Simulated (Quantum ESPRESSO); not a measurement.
An input for Quantum ESPRESSO 7.5 (SnP):

The input pw.in:

```
&CONTROL
  calculation = 'scf'
  prefix = 'pwscf'
  outdir = './tmp'
  pseudo_dir = './pseudo'
  tprnfor = .true.
  tstress = .true.
  disk_io = 'low'
/
&SYSTEM
  space_group = 225
  A = 5.98789864
  nat = 2
  ntyp = 2
  ecutwfc = 72
  nbnd = 16
  input_dft = 'XC-000I-000I-000I-000I-202L-231L'
  occupations = 'tetrahedra'
/
&ELECTRONS
  conv_thr = 1d-08
  electron_maxstep = 120
  mixing_beta = 0.5
  mixing_ndim = 4
/
ATOMIC_SPECIES
Sn   118.7100 Sn.upf
P     30.9738 P.upf
ATOMIC_POSITIONS crystal_sg
Sn     0.5000000000    0.0000000000    0.0000000000
P      0.0000000000    0.0000000000    0.0000000000
K_POINTS automatic
8 8 8 0 0 0
```

pp_density.in

```
&INPUTPP
  prefix = 'pwscf'
  outdir = './tmp'
  filplot = 'density.dat'
  plot_num = 0
/
&PLOT
  nfile = 1
  filepp(1) = 'density.dat'
  iflag = 3
  output_format = 6
  fileout = 'density.cube'
/
```

File pp_potential.in:

```
&INPUTPP
  prefix = 'pwscf'
  outdir = './tmp'
  filplot = 'potential.dat'
  plot_num = 11
/
&PLOT
  nfile = 1
  filepp(1) = 'potential.dat'
  iflag = 3
  output_format = 6
  fileout = 'potential.cube'
/
```

pp_elf.in

```
&INPUTPP
  prefix = 'pwscf'
  outdir = './tmp'
  filplot = 'elf.dat'
  plot_num = 8
/
&PLOT
  nfile = 1
  filepp(1) = 'elf.dat'
  iflag = 3
  output_format = 6
  fileout = 'elf.cube'
/
```

File bands.in:

```
&CONTROL
  calculation = 'bands'
  prefix = 'pwscf'
  outdir = './tmp'
  pseudo_dir = './pseudo'
  disk_io = 'low'
  verbosity = 'high'
/
&SYSTEM
  space_group = 225
  A = 5.55867269
  nat = 2
  ntyp = 2
  ecutwfc = 72
  nbnd = 16
  input_dft = 'XC-000I-000I-000I-000I-202L-231L'
  occupations = 'tetrahedra'
/
&ELECTRONS
  conv_thr = 1d-08
  electron_maxstep = 120
  mixing_beta = 0.5
  mixing_ndim = 4
  diago_full_acc = .true.
/
ATOMIC_SPECIES
Sn   118.7100 Sn.upf
P     30.9738 P.upf
ATOMIC_POSITIONS crystal_sg
Sn     0.5000000000    0.0000000000    0.0000000000
P      0.0000000000    0.0000000000    0.0000000000
K_POINTS crystal
60
 0.0000000000  0.0000000000  0.0000000000 1
 0.0625000000  0.0000000000  0.0625000000 1
 0.1250000000  0.0000000000  0.1250000000 1
 0.1875000000  0.0000000000  0.1875000000 1
 0.2500000000  0.0000000000  0.2500000000 1
 0.3125000000  0.0000000000  0.3125000000 1
 0.3750000000  0.0000000000  0.3750000000 1
 0.4375000000  0.0000000000  0.4375000000 1
 0.5000000000  0.0000000000  0.5000000000 1
 0.5000000000  0.0625000000  0.5625000000 1
 0.5000000000  0.1250000000  0.6250000000 1
 0.5000000000  0.1875000000  0.6875000000 1
 0.5000000000  0.2500000000  0.7500000000 1
 0.4375000000  0.3125000000  0.7500000000 1
 0.3750000000  0.3750000000  0.7500000000 1
 0.3375000000  0.3375000000  0.6750000000 1
 0.3000000000  0.3000000000  0.6000000000 1
 0.2625000000  0.2625000000  0.5250000000 1
 0.2250000000  0.2250000000  0.4500000000 1
 0.1875000000  0.1875000000  0.3750000000 1
 0.1500000000  0.1500000000  0.3000000000 1
 0.1125000000  0.1125000000  0.2250000000 1
 0.0750000000  0.0750000000  0.1500000000 1
 0.0375000000  0.0375000000  0.0750000000 1
 0.0000000000  0.0000000000  0.0000000000 1
 0.0625000000  0.0625000000  0.0625000000 1
 0.1250000000  0.1250000000  0.1250000000 1
 0.1875000000  0.1875000000  0.1875000000 1
 0.2500000000  0.2500000000  0.2500000000 1
 0.3125000000  0.3125000000  0.3125000000 1
 0.3750000000  0.3750000000  0.3750000000 1
 0.4375000000  0.4375000000  0.4375000000 1
 0.5000000000  0.5000000000  0.5000000000 1
 0.5250000000  0.4500000000  0.5250000000 1
 0.5500000000  0.4000000000  0.5500000000 1
 0.5750000000  0.3500000000  0.5750000000 1
 0.6000000000  0.3000000000  0.6000000000 1
 0.6250000000  0.2500000000  0.6250000000 1
 0.5833333333  0.2500000000  0.6666666667 1
 0.5416666667  0.2500000000  0.7083333333 1
 0.5000000000  0.2500000000  0.7500000000 1
 0.5000000000  0.2857142857  0.7142857143 1
 0.5000000000  0.3214285714  0.6785714286 1
 0.5000000000  0.3571428571  0.6428571429 1
 0.5000000000  0.3928571429  0.6071428571 1
 0.5000000000  0.4285714286  0.5714285714 1
 0.5000000000  0.4642857143  0.5357142857 1
 0.5000000000  0.5000000000  0.5000000000 1
 0.4821428571  0.4821428571  0.5357142857 1
 0.4642857143  0.4642857143  0.5714285714 1
 0.4464285714  0.4464285714  0.6071428571 1
 0.4285714286  0.4285714286  0.6428571429 1
 0.4107142857  0.4107142857  0.6785714286 1
 0.3928571429  0.3928571429  0.7142857143 1
 0.3750000000  0.3750000000  0.7500000000 1
 0.6250000000  0.2500000000  0.6250000000 1
 0.5937500000  0.1875000000  0.5937500000 1
 0.5625000000  0.1250000000  0.5625000000 1
 0.5312500000  0.0625000000  0.5312500000 1
 0.5000000000  0.0000000000  0.5000000000 1
```

Potentials or basis: PseudoDojo 0.5 SR PBE standard.

Command:

```console
$ OMP_NUM_THREADS=1 pw.x -in pw.in > pw.out
$ OMP_NUM_THREADS=1 pp.x -in pp_density.in > pp_density.out
$ OMP_NUM_THREADS=1 pp.x -in pp_potential.in > pp_potential.out
$ OMP_NUM_THREADS=1 pp.x -in pp_elf.in > pp_elf.out
$ OMP_NUM_THREADS=1 pw.x -in bands.in > bands.out
```

What does the program do with it?

The run stopped without a result. It printed:

pw.out:

```text
This program is part of the open-source Quantum ESPRESSO suite
     for quantum simulation of materials; please cite
         "P. Giannozzi et al., J. Phys.:Condens. Matter 21 395502 (2009);
         "P. Giannozzi et al., J. Phys.:Condens. Matter 29 465901 (2017);
         "P. Giannozzi et al., J. Chem. Phys. 152 154105 (2020);
     in publications or presentations arising from this work. More details at

     Message from routine iosys:
     BEWARE:  force calculation with tetrahedra (not recommanded)
     Message from routine iosys:
[... 399 lines left out ...]

     Total force =     0.000000     Total SCF correction =     0.000094

     Computing stress (Cartesian axis) and pressure

          total   stress  (Ry/bohr**3)                   (kbar)     P=     2317.80
   0.01575607  -0.00000000  -0.00000000         2317.80       -0.00       -0.00
   0.00000000   0.01575607   0.00000000            0.00     2317.80        0.00
  -0.00000000   0.00000000   0.01575607           -0.00        0.00     2317.80

=------------------------------------------------------------------------------=
   JOB DONE.
=------------------------------------------------------------------------------=
```

Among its messages:

```text
BEWARE: stress calculation with tetrahedra (not recommanded)
```

Run time: the TPSS band structure behind this (2 atoms in its input) lasted 2.7 min of wall time on one thread of Arm Neoverse V1. The host was shared with other jobs.
